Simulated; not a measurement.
## Does relaxation matter for the field gradients of Cu2O with Na replacing Cu?

Start: a supercell of Cu2O (cuprite type, Pn-3m) built from a COD entry (the entry's cell lengths or inner coordinates differ somewhat from later room-temperature determinations), with all atoms left at the host's positions.

Space group R-3m:H (No. 166); a = 12.0491, c = 14.7571 Å, γ = 120.00°.

```csv
site,Wyckoff,site symmetry,x,y,z
Na,3a,-3m,0.0000,0.0000,0.0000
Cu2,9d,.2/m,0.8333,0.6667,0.1667
Cu4,9e,.2/m,0.6667,0.8333,0.3333
Cu8,3b,-3m,0.0000,0.0000,0.5000
Cu9,18h,.m,0.8333,0.9167,0.1667
Cu10,18f,.2,0.6667,0.5833,0.3333
Cu13,18h,.m,0.1667,0.0833,0.3333
Cu14,18g,.2,0.0000,0.7500,0.5000
O33,6c,3m,0.0000,0.0000,0.8750
O34,18h,.m,0.8333,0.6667,0.0417
O36,18h,.m,0.6667,0.8333,0.2083
O40,6c,3m,0.0000,0.0000,0.3750
```

One atom of each set is listed; the run and its k-mesh use a cell of 48 atoms with edges of 8.52, 8.52, 8.52 Å.

All values are calculated (DFT, PBE, plane waves and PAW, scalar-relativistic, 420 eV cutoff, Γ-centred 2×2×2 k-points, Fermi–Dirac smearing 0.01 eV), not measured.

The largest force at the start is 3.2 eV/Å. Relaxing the ions at fixed cell moves them by 0.243 Å at most (atom 33, O) and 0.086 Å rms.

| site | moved (Å) | first shell before | first shell after | V_zz before (10²¹ V/m²) | η before |
| --- | --- | --- | --- | --- | --- |
| Na | 0.000 | 2 O at 1.84 Å, angle 180° | 2 O at 2.09 Å, angle 180° | -8.37 | 0.00 |
| Cu2 | 0.000 | 2 O at 1.84 Å, angle 180° | 2 O at 1.85 Å, angle 180° | -5.60 | 0.06 |
| Cu4 | 0.000 | 2 O at 1.84 Å, angle 180° | 2 O at 1.84 Å, angle 180° | -5.43 | 0.07 |
| Cu9 | 0.171 | 2 O at 1.84 Å, angle 180° | 2 O at 1.81–1.83 Å, angle 177° | -5.62 | 0.05 |
| Cu10 | 0.093 | 2 O at 1.84 Å, angle 180° | 2 O at 1.84 Å, angle 173° | -5.18 | 0.33 |
| Cu14 | 0.006 | 2 O at 1.84 Å, angle 180° | 2 O at 1.83 Å, angle 179° | -5.40 | 0.04 |
| O33 | 0.243 | 3 Cu at 1.84 Å, 1 Na at 1.84 Å | 3 Cu at 1.81 Å, 1 Na at 2.09 Å | -6.95 | 0.00 |
| O34 | 0.015 | 4 Cu at 1.84 Å | 4 Cu at 1.84–1.85 Å | 0.44 | 0.40 |
| O36 | 0.028 | 4 Cu at 1.84 Å | 4 Cu at 1.83–1.84 Å | -0.21 | 0.02 |
| O40 | 0.011 | 4 Cu at 1.84 Å | 4 Cu at 1.83–1.85 Å | -0.15 | 0.00 |

(1) What are V_zz and η after the relaxation?

Answers

(1) 

| site | V_zz after | η after | change of V_zz |
| --- | --- | --- | --- |
| Na | -4.56 | 0.00 | +3.81 |
| Cu2 | -5.50 | 0.19 | +0.10 |
| Cu4 | -5.58 | 0.11 | -0.15 |
| Cu9 | -6.09 | 0.08 | -0.47 |
| Cu10 | -5.32 | 0.23 | -0.14 |
| Cu14 | -5.71 | 0.02 | -0.31 |
| O33 | -6.02 | 0.00 | +0.93 |
| O34 | -0.70 | 0.92 | -1.14 |
| O36 | -0.70 | 0.53 | – |
| O40 | -0.55 | 0.00 | -0.40 |

The largest change of V_zz along a kept axis is on Na, from -8.37 to -4.56. In per cent, |V_zz| changes by -46 on Na, -2 to +8 on Cu, -13 on O (all sites that start above 0.5). On O34 V_xx and V_yy change places (or their axes turn by over 50°), so the two values of η hide a larger change. V_zz changes sign on O34 (same axis). On O36 the largest principal value lies along another axis in the second run, so the two V_zz can't be compared directly. The table leaves out 2 of the 12 sites, with |V_zz| up to 5.72; their tensors move by 0.27 at most along any direction. The statements above cover all sites. The host's own positions weren't relaxed first, so part of the change far from the defect can be the host's relaxation.

The defect repeats with the cell of 48 atoms, so it feels its images: sites between two images don't show the values beside a lone defect, and zeros or small values of η there can come from the images' arrangement. Cu carries a gradient in the pure host already, so the values there aren't the defect's effect alone. Semilocal functionals underestimate gradients at Cu(I) with two or three neighbours, in Cu₂O by a fifth to nearly a half. With a gap of 0.6 eV on this mesh, small gradients can still move by 0.1 × 10²¹ V/m² or more as the k-mesh gets denser.
Before: The neighbours have not yet relaxed around the defect (largest force 3.2 eV/Å), so the values at and beside it are those of a strained start, not of the defect in a real crystal.
After: The relaxation keeps the site symmetry -3m of the start, so the impurity can't leave its site, and an angle of 180° at it is imposed, not found; a start off the site could end lower.

Run times: of two timed runs behind this (inputs of 48 atoms), the shorter took 39 s of wall time and the longer 3.2 min, on 4 threads of Arm Neoverse V2. Launch command: `dft run input.yaml --threads 4 --pin off --max-ram 8192MiB --backend cpu --events-out ev --progress --plain --runs-dir out`. The machines were shared, so the times are rough. The program was a development build.
